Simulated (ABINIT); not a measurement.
Runs of ABINIT 10.8.3 (patched build) on CaSi. Symmetry: Cmcm, No. 63, orthorhombic system. The conventional cell has a = 4.590 Å, b = 10.795 Å, c = 3.910 Å, α = 90.00°, β = 90.00°, γ = 90.00°. Ca (site symmetry m2m) has 7 Si at 3.11 to 3.23 Å as nearest neighbours. Si (site symmetry m2m) is surrounded by 2 Si at 2.47 Å. 

```tsv
task	level	potentials or basis	cell	cutoff (eV)	cell freedom (optcell)	optimiser (ionmov)	cutoff smearing ecutsm (Ha)	force stop (Ha/bohr)	fine-grid cutoff	gap on the mesh (eV)	pressure (GPa)	relaxed volume (Å³/atom)	largest force (eV/Å)
relaxation of cell and atoms	PBEsol	PseudoDojo NC SR PBEsol v0.4.1 standard	relaxed	925	2	2	0.5	2e-05	-	none	0.0	22.98	-
single point	LDA	PseudoDojo NC SR LDA v0.4.1 standard	as given	980	-	-	-	-	-	none	(b)	-	(a)
single point	PBEsol	PseudoDojo NC SR PBEsol v0.4 stringent	as given	925	-	-	-	-	-	none	-2.9	-	0.26
relaxation of cell and atoms	LDA	JTH PAW LDA v2.0	relaxed	517	2	2	0.5	2e-05	1034.03 eV	none	0.0	22.23	-
```

Alike in all rows: no spin polarisation; k mesh 4 × 4 × 5; smearing fermi-dirac 0.05 eV; the mesh is coarse, so values aren't converged.

Q: Estimate the missing entries.

A: (a) 0.28; (b) -4.7.

Caveats: all runs use coarse meshes.

A k mesh can miss the band edges.

A gap of «none» marks a metal or a gap under the smearing width.

Not every run made on this cell is shown here.

Wall-clock times with 4 atoms in the input: LDA single point, 1.8 min; PBEsol single point, 2.7 min; LDA cell relaxation, 8.9 min; PBEsol cell relaxation, 21 min. They ran on one thread of various Arm Neoverse and Intel Xeon processors. Launch command: `abinit run.abi > log 2>&1`. This isn't a like-for-like benchmark. The hosts were shared with other jobs, which can slow a run.
